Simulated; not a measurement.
Computed with DFT PBE, scalar-relativistic, plane waves, PAW. Settings: cutoff 420 eV, Γ-centred meshes no coarser than 0.19 Å⁻¹ for metals and 0.3 Å⁻¹ for insulators (2π included), Gaussian smearing.

All energies are static (0 K, no zero-point motion). The comparison covers the computed candidates alone. The k mesh leaves about 4 meV/atom of noise in metals. Weakly bound directions are ill-defined at this level, which has no dispersion term (GeS Pnma). No run is spin-polarised.

6 distinct structures were compared, and only named types are asked about.

Task: Which is lower for GeS, the GeS or the tungsten carbide structure, and by how much?

Result: The GeS structure, by 239 meV/atom. It takes 22.0 Å³/atom against 20.3.

Task: Which is lower for GeS, the GeS or the rock salt structure, and by how much?

Result: The GeS structure, by 56 meV/atom. It takes 22.0 Å³/atom against 20.1.

Task: Which is lower for GeS, the tungsten carbide or the rock salt structure, and by how much?

Result: The rock salt structure, by 182 meV/atom. It takes 20.1 Å³/atom against 20.3.

Cost: 11 of the runs behind this (PBE cell relaxation; inputs of 2 to 32 atoms) took 4.6 s to 1.8 min of wall time each (median 37 s), on 1 to 4 threads of various AMD EPYC, Arm Neoverse and Intel Xeon processors (where recorded). Some hosts were shared, so the times are rough. The program was a development build.
